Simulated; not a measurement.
A plane-wave DFT run (scalar-relativistic PAW potentials unless the input names others): input and command.

```yaml
crystal:
  lattice:
    - [-3.6685057108, 0.0, 0.0]
    - [-1.8342528554, -3.1770191394, 0.0]
    - [-4.5854487132, -2.6474100489, 11.6526800492]
  atoms:
    - { symbol: Sn, position: [0.2803934798, 0.2803934798, 0.0635303655] }
    - { symbol: Sn, position: [0.1970768131, 0.1970768131, 0.5635303655] }
    - { symbol: S, position: [0.5080643343, 0.5080643343, 0.190330412] }
    - { symbol: S, position: [-0.241918999, -0.241918999, 0.690330412] }
    - { symbol: S, position: [-0.3637281358, -0.3637281358, 0.4364912226] }
    - { symbol: S, position: [-0.7803781358, 0.2196218642, 0.9364912226] }
basis:
  ecutwfc: 420
kpoints:
  mp_grid: { grid: [8, 8, 3] }
hamiltonian:
  xc: pbe
  dispersion: d3bj
scf:
  occupations: { method: gaussian, width: 0.05 }
  initial_density: { chi_scale: 0.3 }
output:
  forces: true
  eigenvalues: true
  stress: true
```

```bash
dft run input.yaml --threads 2 --pin off --max-ram 5120MiB --backend cpu --events-out ev --progress --plain --runs-dir out
```

Abridged log:
```
Pseudopotentials: kind: paw
Pseudopotential: Sn, paw, valence charge 14, recommended cutoff 420 eV (normal)
Pseudopotential: S, paw, valence charge 6, recommended cutoff 420 eV (normal)
Functional definition: PBE
Crystal: 6 atoms, lattice volume = 135.811 Å³
Basis set: ecut = 420 eV, 2637 PW (Γ), exchange–correlation on 50×50×180 points (8 copies of the dense FFT grid, shifted against one another)
Bands: 32, of which v1, the nominal top of the filled ones, is band 26 counted from 1 (25 counted from 0)
Symmetry: 2 space group operations
Space group: Cm (ITA 8), of the structure as read, at distance tolerance 5.1e-5 Å
k-points: 57 of 192 (time reversal used)
Initial density: superposition of atomic densities (chi_scale 0.3, normalization cell, long waves kept (reshape's long-wave potential 0.23 eV rms))
Initial wavefunctions: pseudopotential atomic-orbital guess
Functional: x = pbe(κ = 0.804, μ = 0.21951497), c = pbe(β = 0.06672455)
SCF iter   1: F=—  HF=-15660.746216 eV  |F-HF|=—  |Δ(HF+E_count)|=         —  Δρ=6.58e-2  dr2=1.69e1  ethr=3.10e-3  ⟨swp⟩=8.5  Hψ=9603  notcnv=0
SCF iter   2: F=—  HF=-15656.997433 eV  |F-HF|=—  |Δ(HF+E_count)|=    3.75e0  Δρ=2.75e-2  dr2=3.24e0  ethr=3.10e-3  ⟨swp⟩=3.3  Hψ=4287  notcnv=0  defer=91
SCF iter   3: F=—  HF=-15656.102296 eV  |F-HF|=—  |Δ(HF+E_count)|=   8.95e-1  Δρ=6.38e-3  dr2=1.20e-1  ethr=3.10e-3  ⟨swp⟩=3.1  Hψ=2939  notcnv=0  defer=91
SCF iter   4: F=—  HF=-15656.079001 eV  |F-HF|=—  |Δ(HF+E_count)|=   2.33e-2  Δρ=1.76e-3  dr2=6.99e-3  ethr=2.31e-4  ⟨swp⟩=3.9  Hψ=4010  notcnv=0  defer=91
SCF iter   5: F=—  HF=-15656.080800 eV  |F-HF|=—  |Δ(HF+E_count)|=   1.80e-3  Δρ=5.74e-4  dr2=7.98e-4  ethr=1.34e-5  ⟨swp⟩=3.0  Hψ=3345  notcnv=0  defer=34
automatic band count: iteration 5 solves 31 bands in place of 32: the levels show a gap, and the empty bands left out lie too high to hold charge; the band table lists the bands solved (type scf.n_extra_bands for more)
SCF iter   6: F=—  HF=-15656.081602 eV  |F-HF|=—  |Δ(HF+E_count)|=   8.02e-4  Δρ=1.22e-4  dr2=3.13e-5  ethr=1.53e-6  ⟨swp⟩=2.0  Hψ=2570  notcnv=0  defer=34
SCF iter   7: F=—  HF=-15656.081658 eV  |F-HF|=—  |Δ(HF+E_count)|=   5.52e-5  Δρ=4.17e-5  dr2=3.87e-6  ethr=6.02e-8  ⟨swp⟩=2.0  Hψ=3214  notcnv=0  defer=34
SCF iter   8: F=—  HF=-15656.081664 eV  |F-HF|=—  |Δ(HF+E_count)|=   6.01e-6  Δρ=1.44e-5  dr2=4.48e-7  ethr=7.44e-9  ⟨swp⟩=2.0  Hψ=3216  notcnv=0  defer=34
SCF iter   9: F=-15656.081664 eV  HF=-15656.081664 eV  |F-HF|=1.91e-8  |Δ(HF+E_count)|=   2.46e-7  Δρ=3.69e-6  dr2=3.02e-8  ethr=1.92e-10  ⟨swp⟩=13.3  Hψ=9917  notcnv=0
SCF 1 converged in 9 iterations: F = -15656.081664 eV  dr2 = 3.02e-8
SCF converged after 9 iterations
Free energy (F): -15656.081664 eV
Harris-Foulkes:  -15656.081664 eV  (|F-HF|=1.91e-8)
Internal energy: -15656.081664 eV  (E = F + TS)
E sigma→0 (E₀):  -15656.081664 eV
Fermi energy:    7.281120 eV
  E_disp       = -1.966448  (pairwise vdW)
--- Forces (eV/Å), atoms counted from 1 ---
  atom   1  Sn   -11.06566819    -6.38876651    17.79548741
  atom   2  Sn     0.00009887     0.00005708     0.05468595
  atom   3  S      0.27673809     0.15977481     0.11922536
  atom   4  S     -0.00907996    -0.00524232    -0.04255823
  atom   5  S      0.03269040     0.01887381    -0.01323781
  atom   6  S     10.76518648     6.21528331   -17.91350390
--- Stress (GPa, compression-positive) ---
       10.956413       4.733712     -18.195375
        4.733712       5.490393     -10.505105
      -18.195374     -10.505104      31.582315
  P = ⅓ Tr σ = 16.0097 GPa (160.097 kbar)
```

Apart from outputs and empty bands, the input differs from a reference run on usual settings in scf.initial_density.chi_scale: not typed → 0.3. The reference, at the same geometry (not necessarily relaxed), gave pressure 16.01 GPa, largest force 21.908 eV/Å, gap on the mesh 1.21 eV. This run converged in 9 SCF iterations (reference: 8) with an energy at zero smearing within 0.01 meV/atom of the reference's, pressure 16.01 GPa, largest force 21.908 eV/Å, gap on the mesh 1.21 eV.

Time: 10 s on 2 threads of Intel(R) Xeon(R) Platinum 8488C (Sapphire Rapids), with other jobs on the host, peak memory 0.51 GiB.